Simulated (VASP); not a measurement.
Crystal: FeAgO2.

```
CELL_PARAMETERS angstrom
1.51955 0.87731 6.19667
-1.51955 0.87731 6.19667
0.00000 -1.75463 6.19667
ATOMIC_POSITIONS crystal
Fe 0.50000 0.50000 0.50000
Ag 0.00000 0.00000 0.00000
O 0.11120 0.11120 0.11120
O 0.88880 0.88880 0.88880
```

Base run:

* Program: VASP 6.6.1
* Functional: PBEsol
* Potentials or basis: VASP PAW PBE potentials, release 64 (Fe, Ag, O)
* Cutoff: 520 eV
* k mesh: 9 × 9 × 9
* Occupations: fermi-dirac, width 0.02 eV
* Spin: collinear spin, ferromagnetic start
* Starting moments: [5.0, 0.0, 0.0, 0.0] μB
* Hubbard terms: Fe d U = 2 eV

Its results: band gap on the k mesh 0.38 eV, indirect (least direct gap 0.60 eV); pressure -2.2 GPa; largest force 0.049 eV/Å.

Question: The run is repeated on the same cell with these changes: spin from collinear spin, ferromagnetic start to no spin polarisation; hubbard terms from Fe d U = 2 eV to none. What comes out?

Answer: Band gap on the k mesh none (metal or under the smearing width); pressure -20.2 GPa; largest force 1.804 eV/Å.

Several settings changed at once, so the effect can't be laid on one alone.

Caveats: the PAW data sets were made with another functional, which shifts forces and pressure a little (some runs); an odd mesh through Γ misses points on the zone boundary, where band edges often lie (some runs); a cell with one magnetic atom can't hold antiferromagnetic order, which such compounds often take (some runs); so large a pressure means that the cell lies far from this level's equilibrium, or that cutoff or potentials fall short (some runs); the potentials were made for another functional, which shifts forces and pressure (some runs); an odd number of electrons without spin polarisation forces a metal (some runs); a magnetic or distorted state may lie lower (some runs).

Timing: of two timed runs behind this (inputs of 4 atoms), the shorter needed 4.4 min of wall time and the longer 11 min, on one MPI rank of Intel Xeon Platinum 8259CL (Skylake/Cascade Lake). Launch command: `mpirun -np 1 vasp_std > vasp.out`. The hosts were shared with other jobs, which can slow a run.
